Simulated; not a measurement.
Input for the program (plane-wave DFT, PAW):

```yaml
crystal:
  lattice:
    - [1.61479974, -4.29936168, 0.0]
    - [1.61479974, 4.29936168, 0.0]
    - [0.0, 0.0, 3.0629467]
  atoms:
    - { symbol: Nb, position: [0.8702084258, 0.1297915742, 0.75] }
    - { symbol: Nb, position: [0.1297915742, 0.8702084258, 0.25] }
    - { symbol: B, position: [0.5562660609, 0.4437339391, 0.75] }
    - { symbol: B, position: [0.4437339391, 0.5562660609, 0.25] }
basis:
  ecutwfc: 420
kpoints:
  mp_grid: { grid: [14, 14, 14] }
hamiltonian:
  xc: pbe
scf:
  occupations: { method: gaussian, width: 0.1 }
output:
  forces: true
  stress: true
  eigenvalues: true
```

It can be run as
```bash
dft run input.yaml --threads 1 --pin off --backend cpu --events-out ev --progress --plain --runs-dir out  # memory cap (--max-ram) not shown
```

Computed with an electronic-structure code, DFT PBE, scalar-relativistic, plane waves, PAW.

Part of what the program printed, abridged (final results; tables in files aren't shown):

```
SCF 1 converged in 6 iterations: F = -9418.685107 eV  dr2 = 3.08e-10
SCF converged after 6 iterations
Free energy (F): -9418.685107 eV
Harris-Foulkes:  -9418.685107 eV  (|F-HF|=3.27e-11)
Internal energy: -9418.680416 eV  (E = F + TS)
E sigma→0 (E₀):  -9418.682761 eV
Entropy (-TS):   -0.004691 eV (-1.173 meV/atom)
Fermi energy:    19.094107 eV
--- Per-component energies (eV) ---
  E_band       = -45.552431
  E_kinetic    = 904.949894
  E_local      = -1355.471871  (includes V_loc(G=0)·N_el)
  E_nonlocal   = 260.135729
  E_hartree    = 438.971249
  E_xc         = -423.036792
  E_vxc        = -512.466268  (∫ρ·V_xc dr)
  E_paw        = -6304.119371  (= ΣΔE_a)
  E_vpaw       = -220.642330  (= ΣTr[D̂ρ^β])
  E_aug_tail   = 0.000005  (compensation charges beyond the density's cutoff)
  E_ewald      = -2940.109259
  E_smearing   = -0.004691  (= −TS)
--- Forces (eV/Å), atoms counted from 1 ---
  atom   1  Nb     0.00000000     4.76731993     0.00000000
  atom   2  Nb     0.00000000    -4.76731993     0.00000000
  atom   3  B      0.00000000    -0.63518888     0.00000000
  atom   4  B      0.00000000     0.63518888     0.00000000
--- Stress (GPa, compression-positive) ---
       31.725323       0.000000       0.000000
        0.000000      34.084536       0.000000
        0.000000       0.000000      34.498350
  P = ⅓ Tr σ = 33.4361 GPa (334.361 kbar)
--- Band table (eV; the first three rows and the last of 456) ---
  k-point 0: bands = ["-35.5774", "-35.2591", "-12.3931", "-11.5931", "-11.5195", "-11.5007", "-11.0162", "-10.9281", "7.2262", "11.9016", "15.3636", "15.4201", "15.6608", "15.7208", "18.3191", "19.4884", "19.8731", "21.0822", "21.2378", "21.3558"]
  k-point 1: bands = ["-35.5710", "-35.2605", "-12.3756", "-11.6185", "-11.5156", "-11.4973", "-11.0520", "-10.9414", "7.3050", "11.9995", "14.9648", "15.3204", "15.7407", "16.0842", "18.2458", "19.0540", "19.8542", "21.2704", "21.2950", "21.3850"]
  k-point 2: bands = ["-35.5524", "-35.2650", "-12.3246", "-11.6879", "-11.5048", "-11.4880", "-11.1514", "-10.9818", "7.5350", "12.2761", "14.2948", "15.2044", "15.9577", "16.4900", "18.0259", "18.2012", "19.8584", "21.4686", "21.4781", "21.5521"]
  k-point 455: bands = ["-35.3666", "-35.3666", "-12.3913", "-12.3913", "-11.4393", "-11.4393", "-11.0859", "-11.0859", "10.2727", "10.2727", "15.4650", "15.4650", "15.8969", "15.8969", "16.9480", "16.9480", "19.8620", "19.8620", "21.6563", "21.6563"]
```

The run converged.

Timing: the PBE single point behind this (4 atoms in its input) took 8.8 s (wall time) on one thread (processor not recorded). The program was a development build.
